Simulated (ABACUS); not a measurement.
**TaP under changes of volume**

One of the cells (15.756 Å³/atom); the others are scaled copies at fixed shape and fractional positions:

```xyz
4
Lattice="-1.6625 1.6625 5.7007 1.6625 -1.6625 5.7007 1.6625 1.6625 -5.7007" Properties=species:S:1:pos:R:3 pbc="T T T"
Ta    0.0000    0.0000    8.5463
Ta    1.6625    0.0000    5.6960
P     0.0000    0.0000    1.8974
P     0.0000    1.6625    4.7477
```

The cell is a database's computed one.

- Program: ABACUS 3.10.1
- Functional: PBEsol
- Potentials or basis: PseudoDojo NC SR 0.4.1 PBEsol standard
- Cutoff: 789 eV
- Density cutoff: 3157 eV
- Basis: plane waves
- k mesh: 11 × 11 × 11
- Occupations: fermi-dirac, width 0.05 eV
- Spin: no spin polarisation

```csv
volume (Å³/atom),energy over the lowest point (meV/atom),pressure (GPa),largest force (eV/Å)
14.811,19.21,10.1,0.039
15.126,4.68,4.8,0.030
15.441,0.00,0.0,0.021
15.756,4.18,-4.2,0.012
16.071,?,?,?
16.386,35.61,-11.5,0.002
16.702,61.33,-14.6,0.008
```

Problem. What does the run at 16.071 Å³/atom give?

Solution. Energy over the lowest point 16.32 meV/atom; pressure -8.1 GPa; largest force 0.005 eV/Å.

Worked out: A Birch-Murnaghan fit of order 3 (a polynomial in V^(-2/3)) to the other rows has its minimum at 15.44 Å³/atom with B0 = V·E''(V) = 220 GPa and B' = 4.4 at fixed shape and positions, which overstates the stiffness. It gives 16.33 meV/atom at 16.071 Å³/atom, against the run's 16.32, and -dE/dV = -8.1 GPa, against -8.1.

Energies are extrapolated to zero smearing.

Caveats: there are fewer bands than atomic start orbitals, so a level may be missed at k points of high symmetry.

Run times: 7 timed runs behind this (PBEsol equation of state; inputs of 4 atoms) needed 2.7 to 3.7 min of wall time each (median 3.2 min), on 4 MPI ranks of AMD EPYC 7R43 (Zen 3). Launch command: `OMP_NUM_THREADS=1 mpirun -np 4 abacus > log`. The hosts were shared with other jobs.
